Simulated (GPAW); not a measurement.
# NbRh (Pmma) in GPAW: reference runs

Reference runs on NbRh: the cell as given and a disturbed copy.

All numbers are computed with GPAW 26.7.0; they aren't measurements. Logs are shortened: lines on timing, memory, paths and dates and some standing lists are left out, and cuts for length are marked. The log counts tension as positive stress, the text compression.

### Step 1. Starting point

Symmetry: Pmma, No. 51, orthorhombic system. Conventional cell: a = 4.510 Å, b = 2.813 Å, c = 4.808 Å, α = 90.00°, β = 90.00°, γ = 90.00°. Rh (site symmetry mm2) has 8 Nb at 2.74 to 2.83 Å and 4 Rh at 2.80 to 2.81 Å as nearest neighbours. Around Nb (site symmetry mm2) lie 8 Rh at 2.74 to 2.83 Å and 4 Nb at 2.81 to 2.85 Å.

### Step 2. Single point, PBEsol

Input file run.py:

```python
from ase import Atoms
from ase.dft.bandgap import bandgap
from ase.io import write
from ase.units import Bohr, GPa
from gpaw import GPAW, PW, setup_paths
from gpaw.elf import elf_from_dft_calculation

setup_paths.insert(0, '.')

atoms = Atoms(['Rh', 'Rh', 'Nb', 'Nb'],
              cell=[[4.51, 0.0, 0.0],
                    [0.0, 2.813, 0.0],
                    [0.0, 0.0, 4.808]],
              scaled_positions=[[0.75, 0.5, 0.328],
                                [0.25, 0.5, 0.672],
                                [0.75, 0.0, 0.818],
                                [0.25, 0.0, 0.182]],
              pbc=True)

calc = GPAW(mode=PW(600),
            xc='PBEsol',
            kpts={'size': (6, 9, 6), 'gamma': True},
            occupations={'name': 'fermi-dirac', 'width': 0.05},
            nbands=49,
            convergence={'density': 1e-05, 'energy': 1e-05},
            maxiter=150,
            txt='gpaw.txt')
atoms.calc = calc
energy = atoms.get_potential_energy()
forces = atoms.get_forces()
stress = atoms.get_stress()
calc.write('gs.gpw')
write('result.traj', atoms)
print(f'Energy: {energy:.6f} eV')
print('Forces (eV/A):')
print(forces.round(4))
print('Stress (GPa):', (stress / GPa).round(3))
print('Fermi level:', round(calc.get_fermi_level(), 4), 'eV')
print(f'Gap: {bandgap(calc)[0]:.4f} eV, direct: {bandgap(calc, direct=True)[0]:.4f} eV')

# fields on the real-space grid
write('density.cube', atoms, data=calc.get_pseudo_density() * Bohr**3)
write('potential.cube', atoms, data=calc.get_electrostatic_potential())
write('elf.cube', atoms, data=elf_from_dft_calculation(calc).data)
```

Potentials or basis: PAW data sets generated in the run's folder for this functional, pw.

Launch:

```console
$ gpaw-setup -f PBEsol Nb Rh
$ OMP_NUM_THREADS=1 python run.py
```

gpaw.txt:

```text
__  _  _
 | _ |_)|_||  |
 |__||  | ||/\| - 26.7.0

Input parameters:
  mode=PW(ecut=600.0),
  convergence={'density': 1e-05, 'energy': 1e-05},
  kpts=MonkhorstPack(size=(6, 9, 6), gamma=True),
  maxiter=150,
  nbands=49,
  occupations=Occupations(name='fermi-dirac', width=0.05),
  xc=XC(name='PBEsol')

Diagonalizing LCAO Hamiltonian
Converting LCAO to pw mode
   .----------.
  /|          |
 * |          |
 | | Rh  Nb   |
 | |          |
 | |      Rh  |
 | .----------.
 |/ Nb       /
 *----------*

Atoms  # Å, Bohr magnetons
|   | symbol |        x |        y |        z |    initial magnetic moments |
|---|--------|----------|----------|----------|-----------------------------|
| 0 |     Rh | 3.382500 | 1.406500 | 1.577024 | ( 0.0000,  0.0000,  0.0000) |
| 1 |     Rh | 1.127500 | 1.406500 | 3.230976 | ( 0.0000,  0.0000,  0.0000) |
| 2 |     Nb | 3.382500 | 0.000000 | 3.932944 | ( 0.0000,  0.0000,  0.0000) |
| 3 |     Nb | 1.127500 | 0.000000 | 0.875056 | ( 0.0000,  0.0000,  0.0000) |

Unit cell  # Å
| periodic |        x |        y |        z |  lengths |    angles |
|----------|----------|----------|----------|----------|-----------|
|      yes | 4.510000 | 0.000000 | 0.000000 | 4.510000 | 90.000000 |
|      yes | 0.000000 | 2.813000 | 0.000000 | 2.813000 | 90.000000 |
|      yes | 0.000000 | 0.000000 | 4.808000 | 4.808000 | 90.000000 |

Number of symmetries: 4
Symmetry operations  # r_c * U_cc + t_c -> r_c
|   | kind |            matrix            |
|---|------|------------------------------|
| 0 |  E   |  1, 0, 0,  0, 1, 0,  0, 0, 1 |
| 1 |  σ   |  1, 0, 0,  0,-1, 0,  0, 0, 1 |
| 2 |  C2  | -1, 0, 0,  0, 1, 0,  0, 0,-1 |
| 3 |  i   | -1, 0, 0,  0,-1, 0,  0, 0,-1 |

BZ-sampling:
  Number of BZ points: 324
  Number of IBZ points: 100

  Monkhorst-Pack size: [6, 9, 6]
  Monkhorst-Pack shift: [0.08333333333333333, 0.0, 0.08333333333333333]

K-points  # in reciprocal-cell coordinates
|     |                                coordinates |     weight |
|-----|--------------------------------------------|------------|
|   0 | (  0.00000000,   0.00000000,   0.00000000) | 0.00308642 |
|   1 | (  0.00000000,   0.00000000,   0.16666667) | 0.00617284 |
|   2 | (  0.00000000,   0.00000000,   0.33333333) | 0.00617284 |
|   3 | (  0.00000000,   0.00000000,   0.50000000) | 0.00308642 |
|   4 | (  0.00000000,   0.11111111,   0.00000000) | 0.00617284 |
|   5 | (  0.00000000,   0.11111111,   0.16666667) | 0.01234568 |
|   6 | (  0.00000000,   0.11111111,   0.33333333) | 0.01234568 |
|   7 | (  0.00000000,   0.11111111,   0.50000000) | 0.00617284 |
|   8 | (  0.00000000,   0.22222222,   0.00000000) | 0.00617284 |
|   9 | (  0.00000000,   0.22222222,   0.16666667) | 0.01234568 |
| ... |                                            |            |
|  99 | (  0.50000000,   0.44444444,   0.50000000) | 0.00617284 |

Plane wave coefficients: 2056
Cutoff: 600.0 eV

Spin-components: 1 (collinear spins)
Bands:           49
Projectors:      24
Spin-degeneracy: 2
Datatype:        complex128

Parallelization:
  kpt:    1
  domain: 1
  band:   1

Density:
  Valence electrons: 56.0
  Components: 1
  Grid points: [27 16 28]
  Charge: 0.0  # |e|

Potential:
  Grid points: [27 16 28]

species:
  Rh:
    name:    Rhodium
    Z:       45.0
    valence: 15
    core:    30
    charge:  0.0  # [|e|]
    compensation charges:
      type: gauss
      rc: 0.38  # [Å]
      lmax: 2
    cutoffs:
      filter: 2.48  # [Å]
      core: 2.35  # [Å]
    projectors
    | kind |    occ | energy [eV] | rcut [Å] |
    |------|--------|-------------|----------|
    |   5s |  1.000 |      -4.322 |    1.270 |
    |   4p |  6.000 |     -50.387 |    1.381 |
    |   5p |  0.000 |      -0.797 |    1.381 |
    |   4d |  8.000 |      -5.955 |    1.244 |
    |    s |        |      22.889 |    1.270 |
    |    d |        |      21.257 |    1.244 |

    Using partial waves for Rh as LCAO basis

  Nb:
    name:    Niobium
    Z:       41.0
    valence: 13
    core:    28
    charge:  0.0  # [|e|]
    compensation charges:
      type: gauss
      rc: 0.40  # [Å]
      lmax: 2
    cutoffs:
      filter: 2.35  # [Å]
      core: 1.51  # [Å]
    projectors
    | kind |    occ | energy [eV] | rcut [Å] |
    |------|--------|-------------|----------|
    |   4s |  2.000 |     -58.318 |    1.323 |
    |   5s |  1.000 |      -4.011 |    1.323 |
    |   4p |  6.000 |     -34.497 |    1.323 |
    |   5p |  0.000 |      -1.086 |    1.323 |
    |   4d |  4.000 |      -3.056 |    1.244 |
    |    d |        |      24.155 |    1.244 |

    Using partial waves for Nb as LCAO basis

Reference energy: -467836.546889  # eV

eigensolver:
  PPCG
  Converge bands: occupied
  niter=2

density mixing:
  MSR1-Mixer
  Pratt-step length: 0.05
  Maximum mixing coefficient: 0.75
  Old densities: 10
  SVD Regularization: 0.005
  Good broyden scale: 1.0
  Trust region scale: 1.0
  Backstep threshold: 4.0
  History deletion threshold: 6.0
  Fourier metric: weight=20.0, sigma=0.015

occupation numbers:
  Fermi-Dirac:
    width: 0.0500  # eV

poisson solver:
  ecut: 4800.0  # eV

xc functional:
  name: PBEsol with 2 nearest neighbor stencil

convergence criteria:
- Maximum integral of absolute [dens]ity change: 1e-05 electrons / valence electron
- Maximum [total energy] change in last 3 cyles: 1e-05 eV / valence electron
- Maximum integral of absolute [eigenst]ate change: 4e-08 eV^2 / valence electron
maximum number of iterations: 150

SCF iterations
|iter     | |      energy | eigst |  dens |
|---------|-|-------------|-------|-------|
|iter:   1| |  -42.664655 | +0.29 |       |
|iter:   2| |  -42.300958 | -1.88 | -1.06 |
|iter:   3| |  -44.840220 | -0.67 | -1.08 |
|iter:   4| |  -42.217027 | -0.95 | -0.99 |
|iter:   5| |  -40.095799 | -1.60 | -1.06 |
|iter:   6| |  -40.051983 | -2.96 | -1.88 |
|iter:   7| |  -40.053319 | -3.45 | -2.40 |
|iter:   8| |  -40.053148 | -4.38 | -2.91 |
|iter:   9| |  -40.053189c| -5.21 | -3.56 |
|iter:  10| |  -40.053212c| -5.78 | -3.94 |
|iter:  11| |  -40.053214c| -6.45 | -4.34 |
|iter:  12| |  -40.053215c| -7.28 | -4.85 |
|iter:  13| |  -40.053215c| -7.70c| -5.55c|

Converged in 13 steps
Energy contributions relative to reference atoms: (reference = -467836.546889)

Energy contributions:
  Kinetic:          -9.834550
  Coulomb:          -4.069189
  Zero:             -0.241249
  External:          0.000000
  Xc:              -25.888925
  Entropy:          -0.038603
  Spinorbit:         0.000000
  ----------------------------
  Free energy:     -40.072516
  Extrapolated:    -40.053215

dipole moment: (0.000002, -20.633354, 0.000002)  # |e|*Ang

Fermi level: 12.203
Eigenvalues  # (at kpt = [0.000, 0.000, 0.000])
| band index |      eig [eV] | occ [0-2] |
|------------|---------------|-----------|
|          0 |       -42.530 |     2.000 |
|        ... |               |           |
|         21 |         9.962 |     2.000 |
|         22 |        10.565 |     2.000 |
|         23 |        10.596 |     2.000 |
|         24 |        10.645 |     2.000 |
|         25 |        10.967 |     2.000 |
|         26 |        11.589 |     2.000 |
[... 8 lines left out ...]
|         35 |        16.522 |     0.000 |
|         36 |        17.437 |     0.000 |
|        ... |               |           |
|         48 |        31.503 |     0.000 |

No gap
No difference between direct/indirect transitions

Forces  # eV/Ang
|        x |       y |        z |
|----------|---------|----------|
|  0.00004 | 0.00000 | -0.68385 |  # Rh   0
| -0.00004 | 0.00000 |  0.68385 |  # Rh   1
|  0.00004 | 0.00000 | -0.36014 |  # Nb   2
| -0.00004 | 0.00000 |  0.36014 |  # Nb   3

Stress tensor  # eV/Ang^3
|         x |        y |         z |
|-----------|----------|-----------|
| -0.009034 | 0.000000 |  0.000000 |
|  0.000000 | 0.011964 |  0.000000 |
|  0.000000 | 0.000000 | -0.037364 |

# Writing to gs.gpw (mode='')
```

It used 460 s of CPU time on 1 thread of Intel(R) Xeon(R) Processor @ 2.50GHz (Skylake/Cascade Lake), on a shared host, which was overloaded at the time.

What came out:

```yaml
Free_energy: -40.0725 eV
Pressure: 1.8 GPa
Largest_force: 0.684 eV/Å
Band_gap_on_the_k_mesh: none (metal or under the smearing width)
```

Forces on the atoms (eV/Å):
```
Rh   0.000  0.000 -0.684
Rh   0.000  0.000  0.684
Nb   0.000  0.000 -0.360
Nb   0.000  0.000  0.360
```

Stress tensor (GPa, compression positive):
```
 1.45  0.00  0.00
 0.00 -1.92  0.00
 0.00  0.00  5.99
```

### Step 3. Single point, PBEsol (atoms moved at random, drawn with an rms of 0.05 Å)

Input file run.py:

```python
from ase import Atoms
from ase.dft.bandgap import bandgap
from ase.io import write
from ase.units import GPa
from gpaw import GPAW, PW, setup_paths

setup_paths.insert(0, '.')

atoms = Atoms(['Rh', 'Rh', 'Nb', 'Nb'],
              cell=[[4.51, 0.0, 0.0],
                    [0.0, 2.813, 0.0],
                    [0.0, 0.0, 4.808]],
              scaled_positions=[[0.754712, 0.502498, 0.334217],
                                [0.249636, 0.496463, 0.678312],
                                [0.749801, -0.011993, 0.823996],
                                [0.254286, -0.000217, 0.18619]],
              pbc=True)

calc = GPAW(mode=PW(600),
            xc='PBEsol',
            kpts={'size': (6, 9, 6), 'gamma': True},
            occupations={'name': 'fermi-dirac', 'width': 0.05},
            nbands=49,
            convergence={'density': 1e-05, 'energy': 1e-05},
            maxiter=150,
            txt='gpaw.txt')
atoms.calc = calc
energy = atoms.get_potential_energy()
forces = atoms.get_forces()
stress = atoms.get_stress()
calc.write('gs.gpw')
write('result.traj', atoms)
print(f'Energy: {energy:.6f} eV')
print('Forces (eV/A):')
print(forces.round(4))
print('Stress (GPa):', (stress / GPa).round(3))
print('Fermi level:', round(calc.get_fermi_level(), 4), 'eV')
print(f'Gap: {bandgap(calc)[0]:.4f} eV, direct: {bandgap(calc, direct=True)[0]:.4f} eV')
```

Potentials or basis: PAW data sets generated in the run's folder for this functional, pw.

Launch:

```console
$ gpaw-setup -f PBEsol Nb Rh
$ OMP_NUM_THREADS=1 python run.py
```

Wall time 15 min (1 thread of Intel Xeon at 2.50GHz (Skylake/Cascade Lake), shared host); peak memory 0.48 GiB.

The run converged. Its results:

```
Free energy            : -40.0673 eV
Pressure               : 1.8 GPa
Largest force          : 0.717 eV/Å
Band gap on the k mesh : none (metal or under the smearing width)
```

Forces on the atoms (eV/Å):
```
Rh  -0.051 -0.103 -0.708
Rh   0.046 -0.023  0.627
Nb   0.026  0.053 -0.365
Nb  -0.021  0.072  0.446
```

Stress tensor (GPa, compression positive):
```
 1.44 -0.04  0.14
-0.04 -1.94  0.47
 0.14  0.47  5.98
```

Levels at points of the mesh, in eV from the Fermi level:
| k point | band 25 | band 26 | band 27 | band 28 | band 29 | band 30 | band 31 | band 32 |
| --- | --- | --- | --- | --- | --- | --- | --- | --- |
| (0.00, 0.00, 0.00) | -1.56 | -1.23 | -0.62 | -0.14 | -0.12 | 0.27 | 1.46 | 3.03 |
| (0.00, 0.00, 0.50) | -1.56 | -1.48 | -1.15 | -1.00 | -0.61 | -0.33 | 0.14 | 1.69 |
| (0.50, 0.00, 0.00) | -1.19 | -1.13 | -1.11 | -1.06 | 1.05 | 1.14 | 1.72 | 1.76 |
| (0.50, 0.00, 0.50) | -1.54 | -1.50 | -1.04 | -1.02 | -0.91 | -0.84 | 1.71 | 1.80 |
